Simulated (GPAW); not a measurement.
# Ge (Fd-3m) in GPAW: a series of runs, part 2 of 2

GPAW 26.7.0. Earlier steps stand in the parts before.

## 4. Equation of state, revPBE+D3(BJ)

File run.py:

```python
from ase.calculators.mixing import SumCalculator
from ase.eos import EquationOfState
from ase.io import Trajectory, read
from ase.units import GPa
from dftd3.ase import DFTD3
from gpaw import GPAW, PW

atoms = read('Ge.cif')

traj = Trajectory('eos.traj', 'w')
volumes, energies = [], []
for x in [0.94, 0.96, 0.98, 1.0, 1.02, 1.04, 1.06]:
    a = atoms.copy()
    a.set_cell(atoms.cell * x**(1 / 3), scale_atoms=True)
    calc = GPAW(mode=PW(600),
                xc='revPBE',
                kpts={'size': (8, 8, 8), 'gamma': True},
                occupations={'name': 'fermi-dirac', 'width': 0.05},
                nbands=11,
                convergence={'density': 1e-05, 'energy': 1e-05},
                maxiter=150,
                txt=f'eos-{x:.2f}.txt')
    a.calc = SumCalculator([calc, DFTD3(method='revpbe', damping='d3bj')])
    energies.append(a.get_potential_energy())
    volumes.append(a.get_volume())
    p = -a.get_stress()[:3].mean() / GPa
    calc.write(f'eos-{x:.2f}.gpw')
    traj.write(a)
    print(f'{x:.2f} {volumes[-1]:10.4f} A^3 {energies[-1]:14.6f} eV {p:9.3f} GPa', flush=True)

v0, e0, B = EquationOfState(volumes, energies, eos='birchmurnaghan').fit()
print(f'V0 = {v0:.4f} A^3, E0 = {e0:.6f} eV, B0 = {B / GPa:.2f} GPa')
```

File Ge.cif:

```cif
data_Ge
_cell_length_a 4.00068289
_cell_length_b 4.00068289
_cell_length_c 4.00068289
_cell_angle_alpha 60.00000000
_cell_angle_beta 60.00000000
_cell_angle_gamma 60.00000000
_space_group_name_H-M_alt 'P1'
_space_group_name_Hall 'P 1'
_space_group_IT_number 1
loop_
_space_group_symop_operation_xyz
'x,y,z'
loop_
_atom_site_label
_atom_site_type_symbol
_atom_site_symmetry_multiplicity
_atom_site_Wyckoff_symbol
_atom_site_fract_x
_atom_site_fract_y
_atom_site_fract_z
_atom_site_occupancy
Ge1 Ge 1 a 0.7500000000 0.7500000000 0.7500000000 1
Ge2 Ge 1 a 0.5000000000 0.5000000000 0.5000000000 1
```

Potentials or basis: the program's PAW data sets (release 1.2.1) made for this functional, pw.

Command:

```sh
$ OMP_NUM_THREADS=1 python run.py
```

It converged, with:

```yaml
Equilibrium_volume: 22.99 Å³/atom
Bulk_modulus: 64 GPa
Pressure_derivative_of_the_bulk_modulus: 6.0
```

Energy against volume, from the lowest point:
```csv
volume (Å³/atom),energy (meV/atom)
21.281,30.52
21.733,15.69
22.186,6.07
22.639,1.06
23.092,0.00
23.545,2.37
23.997,7.82
```

## 5. Equation of state, LDA

File run.py:

```python
from ase.eos import EquationOfState
from ase.io import Trajectory, read
from ase.units import GPa
from gpaw import GPAW, PW, setup_paths

setup_paths.insert(0, '.')

atoms = read('POSCAR')

traj = Trajectory('eos.traj', 'w')
volumes, energies = [], []
for x in [0.94, 0.96, 0.98, 1.0, 1.02, 1.04, 1.06]:
    a = atoms.copy()
    a.set_cell(atoms.cell * x**(1 / 3), scale_atoms=True)
    calc = GPAW(mode=PW(600),
                xc='LDA',
                kpts={'size': (8, 8, 8), 'gamma': True},
                occupations={'name': 'fermi-dirac', 'width': 0.05},
                setups={'Ge': 'jth'},
                nbands=-7,
                convergence={'density': 1e-05, 'energy': 1e-05},
                maxiter=150,
                txt=f'eos-{x:.2f}.txt')
    a.calc = calc
    energies.append(a.get_potential_energy(force_consistent=True))
    volumes.append(a.get_volume())
    p = -a.get_stress()[:3].mean() / GPa
    calc.write(f'eos-{x:.2f}.gpw')
    traj.write(a)
    print(f'{x:.2f} {volumes[-1]:10.4f} A^3 {energies[-1]:14.6f} eV {p:9.3f} GPa', flush=True)

v0, e0, B = EquationOfState(volumes, energies, eos='birchmurnaghan').fit()
print(f'V0 = {v0:.4f} A^3, E0 = {e0:.6f} eV, B0 = {B / GPa:.2f} GPa')
```

File POSCAR:

```
Ge
1.0
    0.0000000000      2.8289100000      2.8289100000
    2.8289100000      0.0000000000      2.8289100000
    2.8289100000      2.8289100000      0.0000000000
Ge
2
Direct
    0.7500000000      0.7500000000      0.7500000000
    0.5000000000      0.5000000000      0.5000000000
```

Potentials or basis: JTH PAW 2.0, LDA, pw.

Command:

```sh
$ OMP_NUM_THREADS=1 python run.py
```

It converged, with:

* Equilibrium volume: 22.20 Å³/atom
* Bulk modulus: 70 GPa
* Pressure derivative of the bulk modulus: 3.8

Energy against volume, from the lowest point:
```
volume (Å³/atom)  energy (meV/atom)
          21.281               8.78
          21.733               2.15
          22.186               0.00
          22.639               1.82
          23.092               7.35
          23.545              16.19
          23.997              28.02
```

Caveat: the program truncates these outside data sets.

## 6. Band structure, mBEEF, spin-orbit coupling, no magnetisation

File run.py:

```python
import numpy as np
from ase.dft.bandgap import bandgap
from ase.io import read, write
from ase.units import GPa
from gpaw import GPAW, PW
from gpaw.spinorbit import soc_eigenstates

atoms = read('POSCAR')

calc = GPAW(mode=PW(600),
            xc='mBEEF',
            kpts={'size': (8, 8, 8), 'gamma': True},
            occupations={'name': 'fermi-dirac', 'width': 0.05},
            nbands=11,
            convergence={'density': 1e-05, 'energy': 1e-05},
            maxiter=150,
            txt='gpaw.txt')
atoms.calc = calc
energy = atoms.get_potential_energy()
forces = atoms.get_forces()
stress = atoms.get_stress()
calc.write('gs.gpw')
write('result.traj', atoms)
print(f'Energy: {energy:.6f} eV')
print('Forces (eV/A):')
print(forces.round(4))
print('Stress (GPa):', (stress / GPa).round(3))
print('Fermi level:', round(calc.get_fermi_level(), 4), 'eV')
print(f'Gap: {bandgap(calc)[0]:.4f} eV, direct: {bandgap(calc, direct=True)[0]:.4f} eV')

path = atoms.cell.bandpath('GXWKGLUWLK,UX', npoints=100, eps=1e-4)
bs_calc = calc.fixed_density(kpts=path, symmetry='off', nbands=21,
                             convergence={'bands': 'CBM+6.0', 'eigenstates': 1e-6}, txt='bands.txt')
bs = bs_calc.band_structure()
bs.write('bs.json')
print(f'Gap on the path: {bandgap(bs_calc)[0]:.4f} eV')

soc = soc_eigenstates(bs_calc, theta=54.7, phi=45, ignore_xc_potential=True)
np.savetxt('soc_bands.dat', soc.eigenvalues(), fmt='%.4f')
mesh = soc_eigenstates('gs.gpw', theta=54.7, phi=45, ignore_xc_potential=True)
np.savetxt('soc_mesh.dat', mesh.eigenvalues(), fmt='%.4f')
print('Fermi level with spin-orbit coupling:', round(mesh.fermi_level, 4), 'eV')
```

POSCAR is that of step 5.

Potentials or basis: GPAW PAW data sets (gpaw-data 1.2.1), pw.

Command:

```sh
$ OMP_NUM_THREADS=1 python run.py
```

gpaw.txt:

```text
__  _  _
 | _ |_)|_||  |
 |__||  | ||/\| - 26.7.0

Input parameters:
  mode=PW(ecut=600.0),
  convergence={'density': 1e-05, 'energy': 1e-05},
  kpts=MonkhorstPack(size=(8, 8, 8), gamma=True),
  maxiter=150,
  nbands=11,
  occupations=Occupations(name='fermi-dirac', width=0.05),
  xc=XC(name='mBEEF')

Diagonalizing LCAO Hamiltonian
Converting LCAO to pw mode

           Ge

       Ge

Atoms  # Å, Bohr magnetons
|   | symbol |        x |        y |        z |    initial magnetic moments |
|---|--------|----------|----------|----------|-----------------------------|
| 0 |     Ge | 4.243365 | 4.243365 | 4.243365 | ( 0.0000,  0.0000,  0.0000) |
| 1 |     Ge | 2.828910 | 2.828910 | 2.828910 | ( 0.0000,  0.0000,  0.0000) |

Unit cell  # Å
| periodic |        x |        y |        z |  lengths |    angles |
|----------|----------|----------|----------|----------|-----------|
|      yes | 0.000000 | 2.828910 | 2.828910 | 4.000683 | 60.000000 |
|      yes | 2.828910 | 0.000000 | 2.828910 | 4.000683 | 60.000000 |
|      yes | 2.828910 | 2.828910 | 0.000000 | 4.000683 | 60.000000 |

Number of symmetries: 24
Symmetry operations  # r_c * U_cc + t_c -> r_c
|    | kind |            matrix            |
|----|------|------------------------------|
|  0 |  E   |  1, 0, 0,  0, 1, 0,  0, 0, 1 |
|  1 |  σ   |  1, 0, 0,  0, 0, 1,  0, 1, 0 |
|  2 |  σ   |  1, 0,-1,  0, 1,-1,  0, 0,-1 |
|  3 |  C3  |  1, 0,-1,  0, 0,-1,  0, 1,-1 |
|  4 |  C3  |  1,-1, 0,  0,-1, 1,  0,-1, 0 |
|  5 |  σ   |  1,-1, 0,  0,-1, 0,  0,-1, 1 |
|  6 |  σ   |  0, 1, 0,  1, 0, 0,  0, 0, 1 |
|  7 |  C3  |  0, 1, 0,  0, 0, 1,  1, 0, 0 |
|  8 |  C2  |  0, 1,-1,  1, 0,-1,  0, 0,-1 |
|  9 |  S4  |  0, 1,-1,  0, 0,-1,  1, 0,-1 |
| 10 |  C3  |  0, 0, 1,  1, 0, 0,  0, 1, 0 |
| 11 |  σ   |  0, 0, 1,  0, 1, 0,  1, 0, 0 |
| 12 |  S4  |  0, 0,-1,  1, 0,-1,  0, 1,-1 |
| 13 |  C3  |  0, 0,-1,  0, 1,-1,  1, 0,-1 |
| 14 |  S4  |  0,-1, 1,  1,-1, 0,  0,-1, 0 |
| 15 |  C2  |  0,-1, 1,  0,-1, 0,  1,-1, 0 |
| 16 |  C3  |  0,-1, 0,  1,-1, 0,  0,-1, 1 |
| 17 |  S4  |  0,-1, 0,  0,-1, 1,  1,-1, 0 |
| 18 |  S4  | -1, 1, 0, -1, 0, 1, -1, 0, 0 |
| 19 |  C3  | -1, 1, 0, -1, 0, 0, -1, 0, 1 |
| 20 |  C3  | -1, 0, 1, -1, 1, 0, -1, 0, 0 |
| 21 |  S4  | -1, 0, 1, -1, 0, 0, -1, 1, 0 |
| 22 |  σ   | -1, 0, 0, -1, 1, 0, -1, 0, 1 |
| 23 |  C2  | -1, 0, 0, -1, 0, 1, -1, 1, 0 |

BZ-sampling:
  Number of BZ points: 512
  Number of IBZ points: 29

  Monkhorst-Pack size: [8, 8, 8]
  Monkhorst-Pack shift: [0.0625, 0.0625, 0.0625]

K-points  # in reciprocal-cell coordinates
|     |                                coordinates |     weight |
|-----|--------------------------------------------|------------|
|   0 | (  0.00000000,   0.00000000,   0.00000000) | 0.00195312 |
|   1 | (  0.12500000,   0.12500000,   0.00000000) | 0.01171875 |
[... 60 lines left out ...]

eigensolver:
  PPCG
  Converge bands: occupied
  niter=2

density mixing:
  MSR1-Mixer
  Pratt-step length: 0.05
  Maximum mixing coefficient: 0.75
  Old densities: 10
  SVD Regularization: 0.005
  Good broyden scale: 1.0
  Trust region scale: 1.0
  Backstep threshold: 4.0
  History deletion threshold: 6.0
  Fourier metric: weight=20.0, sigma=0.015

occupation numbers:
  Fermi-Dirac:
    width: 0.0500  # eV

poisson solver:
  ecut: 4800.0  # eV

xc functional:
  name: mBEEF with 2 nearest neighbor stencil

convergence criteria:
- Maximum integral of absolute [dens]ity change: 1e-05 electrons / valence electron
- Maximum [total energy] change in last 3 cyles: 1e-05 eV / valence electron
- Maximum integral of absolute [eigenst]ate change: 4e-08 eV^2 / valence electron
maximum number of iterations: 150

SCF iterations
|iter     | |      energy | eigst |  dens |
|---------|-|-------------|-------|-------|
|iter:   1| | -147.930743 | -0.61 |       |
|iter:   2| | -144.218451 | -1.48 | -0.97 |
|iter:   3| |-76981.723074 | +4.78 | -0.94 |
|iter:   4| | -142.030056 | +2.17 | +1.65 |
|iter:   5| | -144.292976 | +0.16 | -0.67 |
|iter:   6| | -144.330825 | -1.47 | -1.47 |
|iter:   7| | -144.330383 | -2.87 | -1.78 |
|iter:   8| | -144.330510 | -4.18 | -2.51 |
|iter:   9| | -144.330526 | -5.46 | -3.18 |
|iter:  10| | -144.330528c| -6.60 | -3.76 |
|iter:  11| | -144.330528c| -8.06c| -4.55 |
|iter:  12| | -144.330528c| -7.81c| -4.86 |
|iter:  13| | -144.330528c| -9.03c| -5.86c|

Converged in 13 steps
Energy contributions relative to reference atoms: (reference = -114195.275705)

Energy contributions:
  Kinetic:          33.341665
  Coulomb:         -29.729790
  Zero:              0.042419
  External:          0.000000
  Xc:             -147.984797
  Entropy:          -0.000048
  Spinorbit:         0.000000
  ----------------------------
  Free energy:    -144.330552
  Extrapolated:   -144.330528

dipole moment: (3.660090, 3.660090, 3.660090)  # |e|*Ang

Fermi level: 5.677
Eigenvalues  # (at kpt = [0.000, 0.000, 0.000])
| band index |      eig [eV] | occ [0-2] |
|------------|---------------|-----------|
|          0 |        -7.567 |     2.000 |
|          1 |         5.428 |     1.986 |
|          2 |         5.428 |     1.986 |
|          3 |         5.428 |     1.986 |
|          4 |         5.883 |     0.032 |
|          5 |         8.339 |     0.000 |
|          6 |         8.339 |     0.000 |
|          7 |         8.339 |     0.000 |
|          8 |        12.720 |     0.000 |
|          9 |        15.268 |     0.000 |
|         10 |        15.268 |     0.000 |

Gap: 0.455 eV
Transition (v -> c):
  (s=0, k=0, n=3, [0.00, 0.00, 0.00]) -> (s=0, k=0, n=4, [0.00, 0.00, 0.00])
No difference between direct/indirect transitions

Forces  # eV/Ang
|        x |        y |        z |
|----------|----------|----------|
| -0.00000 | -0.00000 |  0.00000 |  # Ge   0
| -0.00000 | -0.00000 | -0.00000 |  # Ge   1

Stress tensor  # eV/Ang^3
|         x |         y |         z |
|-----------|-----------|-----------|
| -0.003706 | -0.000000 |  0.000000 |
| -0.000000 | -0.003706 | -0.000000 |
|  0.000000 | -0.000000 | -0.003706 |

# Writing to gs.gpw (mode='')
```

Hardware: 1 thread of Arm Neoverse V1, shared host.

What came out:

```
Free energy             : -144.3306 eV
Pressure                : 0.6 GPa
Band gap on the k mesh  : 0.35 eV, direct
Band gap along the path : 0.35 eV, direct
```

Levels at the corners of the path, in eV from the valence-band top:
```tsv
point	band 4	band 5	band 6	band 7	band 8	band 9	band 10	band 11	band 12	band 13
Γ	-0.30	0.00	0.00	0.00	0.00	0.35	0.35	2.66	2.66	2.88
X	-9.13	-3.15	-3.15	-3.15	-3.15	1.10	1.10	1.10	1.10	9.99
W	-9.03	-3.97	-3.97	-3.89	-3.89	4.62	4.62	4.76	4.76	5.10
K	-8.52	-4.35	-4.35	-2.71	-2.71	1.51	1.51	4.46	4.46	7.68
Γ	-0.30	0.00	0.00	0.00	0.00	0.35	0.35	2.66	2.66	2.88
L	-7.73	-1.59	-1.59	-1.40	-1.40	0.49	0.49	4.00	4.00	4.10
U	-8.52	-4.35	-4.35	-2.71	-2.71	1.51	1.51	4.46	4.46	7.68
W	-9.03	-3.97	-3.97	-3.89	-3.89	4.62	4.62	4.76	4.76	5.10
L	-7.73	-1.59	-1.59	-1.40	-1.40	0.49	0.49	4.00	4.00	4.10
K	-8.52	-4.35	-4.35	-2.71	-2.71	1.51	1.51	4.46	4.46	7.68
U	-8.52	-4.35	-4.35	-2.71	-2.71	1.51	1.51	4.46	4.46	7.68
X	-9.13	-3.15	-3.15	-3.15	-3.15	1.10	1.10	1.10	1.10	9.99
```

Caveat: spin-orbit coupling was added after a scalar SCF, so levels and gaps hold it while energy, forces, pressure and moments don't; this program's spin-orbit splittings come out too wide for heavy elements; the PAW data sets were made with another functional, which shifts forces and pressure a little.

## 7. Summary

```tsv
task	level	potentials or basis	spin	data set	band path	band points	spin axis theta (degrees)	spin axis phi (degrees)	V0 of scaled cells (Å³/atom)	B0 (GPa)
equation of state	rSCAN+D4	GPAW PAW data sets (gpaw-data 1.2.1), pw	off	-	-	-	-	-	-	-
equation of state	PBE+D4	GPAW PAW data sets (gpaw-data 1.2.1), pw	off	-	-	-	-	-	23.18	65
equation of state	revPBE+D3(BJ)	the program's PAW data sets (release 1.2.1) made for this functional, pw	off	-	-	-	-	-	22.99	64
equation of state	LDA	JTH PAW 2.0, LDA, pw	off	Ge jth	-	-	-	-	22.20	70
band structure	mBEEF	GPAW PAW data sets (gpaw-data 1.2.1), pw	SOC, no magnetisation	-	GXWKGLUWLK,UX	100	54.7	45	-	-
```

Alike in all rows: cell as given; k mesh 8 × 8 × 8; cutoff (eV) 600; smearing fermi-dirac 0.05 eV.

Caveats: the PAW data sets were made with another functional, which shifts forces and pressure a little (some runs); the program truncates these outside data sets (some runs); spin-orbit coupling was added after a scalar SCF, so levels and gaps hold it while energy, forces, pressure and moments don't (some runs); this program's spin-orbit splittings come out too wide for heavy elements (some runs).

Absolute energies hang on the potentials; compare differences alone.

## 8. How close it comes

Step 3. Against the measured bulk modulus of Ge, 75.8 GPa (quoted in “Sub-monolayer structures of Ag overlayers on Ge(111): experimental observations and first-principles study”, 2019, arxiv:1908.00180), the calculated 65 GPa is off by -14.8 %. The fit is for a static lattice scaled at fixed shape and fixed fractional positions. The cell as given is a measured one (22.64 Å³/atom); PBE+D4 puts the equilibrium volume +2.4 % from it, thermal expansion not counted.

Step 4. Against the measured bulk modulus of Ge, 75.8 GPa (quoted in “Sub-monolayer structures of Ag overlayers on Ge(111): experimental observations and first-principles study”, 2019, arxiv:1908.00180), the calculated 64 GPa is off by -15.5 %. The fit is for a static lattice scaled at fixed shape and fixed fractional positions. The cell as given is a measured one (22.64 Å³/atom); revPBE+D3(BJ) puts the equilibrium volume +1.6 % from it, thermal expansion not counted.

Step 5. Measured bulk modulus of Ge: 75.8 GPa (quoted in “Sub-monolayer structures of Ag overlayers on Ge(111): experimental observations and first-principles study”, 2019, arxiv:1908.00180). This calculation gives 70 GPa (-8.0 %). The fit is for a static lattice scaled at fixed shape and fixed fractional positions. The cell as given is a measured one (22.64 Å³/atom); LDA puts the equilibrium volume -2.0 % from it, thermal expansion not counted.

Step 6. Measured gap of Ge: 0.666 eV (indirect; 293 K; “Electronic and optical properties of SixGe1-x-ySny alloys lattice-matched to Ge”, 2021, arxiv:2109.02782). This calculation gives 0.35 eV (-0.31 eV). 3 values of this kind are on record (0.666 to 0.807 eV); this one was drawn at random among those near their median. The value is that of mBEEF, without temperature or zero-point motion.
